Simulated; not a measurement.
# Troubleshooting: Fe2O3

The cell (10 atoms) is Fe2O3 as an experimental structure (space group R-3c). The computed pressure is over 10 GPa in size, so the cell is far from the computed equilibrium volume (the chosen U may not suit it). Source: COD entry 9015503; the sample's temperature and pressure aren't taken into account, and it need not be the stable phase.

Method: development build ahead of 0.2.0, DFT, PBE+U, PAW, plane waves, scalar-relativistic.

```yaml
crystal:
  lattice:
    - [2.5010002, 1.44395314, 4.54007]
    - [-2.5010002, 1.44395314, 4.54007]
    - [0.0, -2.88790628, 4.54007]
  atoms:
    - { symbol: Fe, position: [0.8552, 0.8552, 0.8552], spin: 4.0 }
    - { symbol: Fe, position: [0.6448, 0.6448, 0.6448], spin: -4.0 }
    - { symbol: Fe, position: [0.1448, 0.1448, 0.1448], spin: -4.0 }
    - { symbol: Fe, position: [0.3552, 0.3552, 0.3552], spin: 4.0 }
    - { symbol: O, position: [0.0608, 0.4392, 0.75] }
    - { symbol: O, position: [0.75, 0.0608, 0.4392] }
    - { symbol: O, position: [0.4392, 0.75, 0.0608] }
    - { symbol: O, position: [0.9392, 0.5608, 0.25] }
    - { symbol: O, position: [0.25, 0.9392, 0.5608] }
    - { symbol: O, position: [0.5608, 0.25, 0.9392] }
magnetization:
  spin_polarized: true
hamiltonian:
  xc: pbe
  pseudopotentials: { kind: paw }
  hubbard: { sites: [{ species: Fe, l: d, u_eff: 5.3 }] }
basis:
  ecutwfc: 420
kpoints:
  mp_grid: { grid: [4, 4, 4] }
scf:
  occupations: { method: fermi_dirac, width: 0.03 }
  lower_state_search: "off"
  algorithm: density_mixing
  max_iter: 100
  mixing: { algorithm: anderson, ndim: 1, beta: 0.5, preconditioner: none }
output:
  forces: true
  stress: true
```

The starting density is a sum of atomic densities.

A static U favours moments and orbital order; the result depends on U and need not be the measured state. Only one magnetic start was run, with no search, so the state need not be the lowest.

Command:
```sh
dft run input.yaml --threads 2 --pin off --max-ram 5120MiB --backend cpu --events-out ev --progress --plain --runs-dir out
```

It took 3.3 min on 2 threads of Arm Neoverse V2, with other jobs on the host, peak memory 0.44 GiB.

```json
{"iteration": "1", "Harris–Foulkes energy + 21315 (eV)": "0.5696", "largest residual (eV)": "5.29e+00", "M (μB)": "0.00", "absolute moment (μB)": "16.13"}
{"iteration": "2", "Harris–Foulkes energy + 21315 (eV)": "-0.9727", "largest residual (eV)": "9.25e+00", "M (μB)": "0.00", "absolute moment (μB)": "18.04"}
{"iteration": "3", "Harris–Foulkes energy + 21315 (eV)": "-3.2156", "largest residual (eV)": "2.97e+01", "M (μB)": "0.00", "absolute moment (μB)": "14.75"}
{"iteration": "4", "Harris–Foulkes energy + 21315 (eV)": "-14.2249", "largest residual (eV)": "5.34e+01", "M (μB)": "0.00", "absolute moment (μB)": "18.70"}
{"iteration": "5", "Harris–Foulkes energy + 21315 (eV)": "-21.9150", "largest residual (eV)": "3.22e+02", "M (μB)": "0.00", "absolute moment (μB)": "7.76"}
{"iteration": "6", "Harris–Foulkes energy + 21315 (eV)": "-177.7181", "largest residual (eV)": "7.59e+02", "M (μB)": "0.00", "absolute moment (μB)": "13.04"}
{"iteration": "10", "Harris–Foulkes energy + 21315 (eV)": "-783.6155", "largest residual (eV)": "2.44e+03", "M (μB)": "0.00", "absolute moment (μB)": "3.23"}
{"iteration": "19", "Harris–Foulkes energy + 21315 (eV)": "-670.7504", "largest residual (eV)": "2.41e+03", "M (μB)": "0.00", "absolute moment (μB)": "3.51"}
{"iteration": "28", "Harris–Foulkes energy + 21315 (eV)": "-756.0646", "largest residual (eV)": "2.40e+03", "M (μB)": "0.00", "absolute moment (μB)": "7.36"}
{"iteration": "37", "Harris–Foulkes energy + 21315 (eV)": "-723.2078", "largest residual (eV)": "2.44e+03", "M (μB)": "0.00", "absolute moment (μB)": "0.26"}
{"iteration": "46", "Harris–Foulkes energy + 21315 (eV)": "-798.9413", "largest residual (eV)": "2.44e+03", "M (μB)": "0.02", "absolute moment (μB)": "0.02"}
{"iteration": "55", "Harris–Foulkes energy + 21315 (eV)": "-723.4007", "largest residual (eV)": "2.44e+03", "M (μB)": "0.00", "absolute moment (μB)": "0.00"}
{"iteration": "64", "Harris–Foulkes energy + 21315 (eV)": "-798.9450", "largest residual (eV)": "2.44e+03", "M (μB)": "0.03", "absolute moment (μB)": "0.03"}
{"iteration": "73", "Harris–Foulkes energy + 21315 (eV)": "-723.4008", "largest residual (eV)": "2.44e+03", "M (μB)": "0.01", "absolute moment (μB)": "0.01"}
{"iteration": "82", "Harris–Foulkes energy + 21315 (eV)": "-798.9459", "largest residual (eV)": "2.44e+03", "M (μB)": "0.05", "absolute moment (μB)": "0.05"}
{"iteration": "91", "Harris–Foulkes energy + 21315 (eV)": "-723.3984", "largest residual (eV)": "2.44e+03", "M (μB)": "0.01", "absolute moment (μB)": "0.01"}
{"iteration": "96", "Harris–Foulkes energy + 21315 (eV)": "-798.9483", "largest residual (eV)": "2.44e+03", "M (μB)": "0.07", "absolute moment (μB)": "0.07"}
{"iteration": "97", "Harris–Foulkes energy + 21315 (eV)": "-723.4000", "largest residual (eV)": "2.44e+03", "M (μB)": "0.01", "absolute moment (μB)": "0.01"}
{"iteration": "98", "Harris–Foulkes energy + 21315 (eV)": "-798.9524", "largest residual (eV)": "2.44e+03", "M (μB)": "0.07", "absolute moment (μB)": "0.07"}
{"iteration": "99", "Harris–Foulkes energy + 21315 (eV)": "-723.5082", "largest residual (eV)": "2.44e+03", "M (μB)": "0.01", "absolute moment (μB)": "0.01"}
{"iteration": "100", "Harris–Foulkes energy + 21315 (eV)": "-799.1044", "largest residual (eV)": "2.44e+03", "M (μB)": "0.07", "absolute moment (μB)": "0.07"}
```

The run ends with: did not converge after 100 iterations: dr2 = 2.44e3 (threshold 1.00e-7), under the density mixer `anderson` [...]

What is going wrong, and which changes make it converge?

The run falls into a cycle of 2 steps and the residual stays around 2e+03 eV: the moment flips between about 0.01 and 0.07 μB, as each step overshoots and the next one undoes it. The setting at fault is “linear mixing, β 0.5, no preconditioner”: with the default settings (MSR1 mixing, preconditioner Resta) the same cell converges in 11 iterations, antiferromagnetic, site moments Fe1 3.85, Fe2 -3.85, Fe3 -3.85, Fe4 3.85 μB, total 0.00 μB per cell, a gap of 2.11 eV on the k-mesh. Simple mixing is stable only while β stays under 2 divided by the largest eigenvalue of the (preconditioned) dielectric matrix; here it overshoots. Changes that cure it: Kerker preconditioner added (34 iterations); mixing history raised to 8 (13 iterations); β lowered to 0.125 (85 iterations). Converges, but to another state than the default run: a switch to direct minimisation allowed after 20 iterations, with a limit of 100 (59 iterations, a free energy 401 meV/atom higher, forces change by up to 1.592 eV/Å, pressure -9.5 GPa against 17.9, moments Fe1 -1.08, Fe2 1.08, Fe3 1.08, Fe4 -1.08 μB against Fe1 3.85, Fe2 -3.85, Fe3 -3.85, Fe4 3.85).
